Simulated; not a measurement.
**MoS2: the effect of target pressure**

MoS2:

```xyz
3
Lattice="1.5800 0.9122 6.1500 -1.5800 0.9122 6.1500 0.0000 -1.8244 6.1500" Properties=species:S:1:pos:R:3 pbc="T T T"
Mo    0.0000    0.0000    0.0000
S     0.0000    0.0000    7.6936
S     0.0000    0.0000    4.6125
```

Measurements of this composition are mostly on another form, of space group No. 194.

Alike in all runs:

| Property | Result |
| --- | --- |
| Program | unnamed code |
| Task | relaxation of cell and atoms |
| Functional | PBEsol |
| Potentials or basis | all-electron LAPW, scalar-relativistic |
| Basis error allowed | 0.002 eV/atom |
| k mesh | 10 × 10 × 10 |
| Occupations | fermi-dirac, width 0.05 eV |
| Spin | no spin polarisation |

Each run relaxes the cell or the atoms first.

```tsv
target pressure	relaxed volume (Å³/atom)
0 GPa	17.92
5 GPa	16.07
10 GPa	15.28
20 GPa	?
30 GPa	13.51
```

Q: What does the run with target pressure 20 GPa give?

A: Relaxed volume 14.24 Å³/atom.

Worked out: In Murnaghan's law V^(-B') rises as a straight line in P. The other rows fit best with B' = 7.4, V0 = 17.94 Å³/atom and B0 = 31 GPa, which gives 14.16 Å³/atom at 20 GPa, against the run's 14.24.

Caveats: the volume moved by over 15 % (some runs).

Timing: 5 timed runs behind this (PBEsol cell relaxation; inputs of 3 atoms) needed 82 s to 1.9 min of wall time each (median 95 s), on 2 threads of Intel Xeon 6975P-C (Granite Rapids). Launch command: `dft run input.yaml --threads 2 --pin off --max-ram 8192MiB --backend cpu --events-out ev --progress --plain --runs-dir out`. The hosts were shared, so the times are rough. The program was a development build.
